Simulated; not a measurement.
Structure: La2S3 (Pnma) from a database of computed structures, at its r2SCAN minimum. Space group Pnma (No. 62), orthorhombic; conventional cell a = 7.630 Å, b = 4.163 Å, c = 15.915 Å, 25.28 Å³ an atom. La has 8 S at 2.88–3.18 Å; La has 7 S at 2.89–3.09 Å; S has 5 La at 2.92–3.02 Å; S has 5 La at 2.88–3.06 Å; S has 5 La at 2.89–3.18 Å.

```cif
data_structure
_symmetry_space_group_name_H-M 'Pnma'
_symmetry_Int_Tables_number 62
_cell_length_a 7.6299
_cell_length_b 4.1631
_cell_length_c 15.9150
_cell_angle_alpha 90.000
_cell_angle_beta 90.000
_cell_angle_gamma 90.000
_cell_volume 505.53
loop_
_atom_site_label
_atom_site_type_symbol
_atom_site_symmetry_multiplicity
_atom_site_Wyckoff_symbol
_atom_site_fract_x
_atom_site_fract_y
_atom_site_fract_z
_atom_site_occupancy
La1 La 4 c 0.14592 0.25000 0.79528 1
La2 La 4 c 0.76425 0.25000 0.45592 1
S1 S 4 c 0.37149 0.25000 0.43287 1
S2 S 4 c 0.14629 0.25000 0.21961 1
S3 S 4 c 0.48833 0.75000 0.10939 1
```

The questions ask for values computed with a plane-wave code on this geometry. The values are computed, non-magnetic, and not measurements.

Given (4×6×2 mesh): With PBE the gap is 1.04 eV and direct, at Γ.

(1) What does PBE+SOC give for the gap (4×6×2 mesh)?

(2) How does the gap change from PBE to r2SCAN (4×6×2)?

(3) What does HSE06 give for the gap (2×4×2 mesh)?

(4) Estimate the gap with PBE0 on 2×4×2.

## Answers

(1) PBE+SOC gives a direct gap of 1.00 eV at Γ. The gap differs by -0.04 eV from PBE's.

(2) With r2SCAN the gap is 1.35 eV and direct, at Γ. The gap differs by +0.31 eV from PBE's.

(3) The HSE06 gap is direct at Γ: 1.76 eV. The gap differs by +0.72 eV from PBE's.

(4) The PBE0 gap is direct at Γ: 2.45 eV. The gap differs by +1.41 eV from PBE's.

Only the levels marked +SOC include spin-orbit coupling.

The meshes of the hybrids are coarse, so their gaps aren't converged to the digits shown.

Time and hardware: 7 timed runs behind this (inputs of 20 atoms) took 11 s to 3.9 min of wall time each (median 19 s), on one NVIDIA H100 GPU, with 2 threads of AMD EPYC 7R13 (Zen 3). For example: PBE relaxation, 11 s; PBE band structure, 12 s; r2SCAN single point, 15 s; r2SCAN relaxation, 19 s; PBE0 single point, 3.9 min; HSE06 single point, 3.9 min. Each time covers all that its run computed. The hosts were shared with other jobs. The program was a development build.
